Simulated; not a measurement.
# YNi2P2: the effect of Hubbard term

YNi2P2:

```
Y Ni P
1.0
    -1.92950    1.92950    4.66600
     1.92950   -1.92950    4.66600
     1.92950    1.92950   -4.66600
Y Ni P
1 2 2
Cartesian
  0.0000 0.0000 0.0000
  1.9295 0.0000 2.3330
  0.0000 1.9295 2.3330
  0.0000 0.0000 5.8325
  0.0000 0.0000 3.4995
```

Alike in all runs:

```yaml
Program: an electronic-structure code
Task: single point
Functional: PBE
Potentials_or_basis: built-in PAW
Cutoff: "420 eV (not typed: the program's choice for these potentials)"
k_mesh: 7 × 7 × 7
Occupations: fermi-dirac, width 0.05 eV
Spin: collinear spin, ferromagnetic start
Starting_moments: "[0.0, 1.0, 1.0, 0.0, 0.0] μB"
Hubbard_projectors: ortho-atomic (the default)
Double_counting: fll (the default)
```

Task: One run gave: pressure 9.5 GPa; largest force 0.55 eV/Å. Which Hubbard term did it use?
A. none
B. Ni d U = 8 eV, Y d U = 8 eV
C. Ni d U = 6 eV, Y d U = 6 eV
D. Ni d U = 4 eV, Y d U = 4 eV
E. Ni d U = 5 eV, Y d U = 5 eV

Result: E.

| Hubbard term | pressure (GPa) | largest force (eV/Å) |
| --- | --- | --- |
| none | 3.3 | 0.31 |
| Ni d U = 2 eV, Y d U = 2 eV | 5.4 | 0.37 |
| Ni d U = 3 eV, Y d U = 3 eV | 6.6 | 0.42 |
| Ni d U = 4 eV, Y d U = 4 eV | 8.0 | 0.48 |
| Ni d U = 5 eV, Y d U = 5 eV | 9.5 | 0.55 |
| Ni d U = 6 eV, Y d U = 6 eV | 11.2 | 0.61 |
| Ni d U = 8 eV, Y d U = 8 eV | 14.9 | 0.74 |

Caveats: the cell's inner coordinates are idealised or old, which leaves forces on the atoms; the starting moments weren't kept; the magnetic or orbital state may not be the lowest (some runs); the U is typed as a test and isn't derived for this compound (some runs).

Wall times with 5 atoms in the input: PBE single point, 4.9 s; PBE+U single point (6 runs), 8.5 to 23 s each. They ran on 2 threads of Intel Xeon 6975P-C (Granite Rapids). Launch command: `dft run input.yaml --threads 2 --pin off --max-ram 5632MiB --backend cpu --events-out ev --progress --plain --runs-dir out`. This isn't a like-for-like benchmark. The hosts were shared, and the program was a development build.
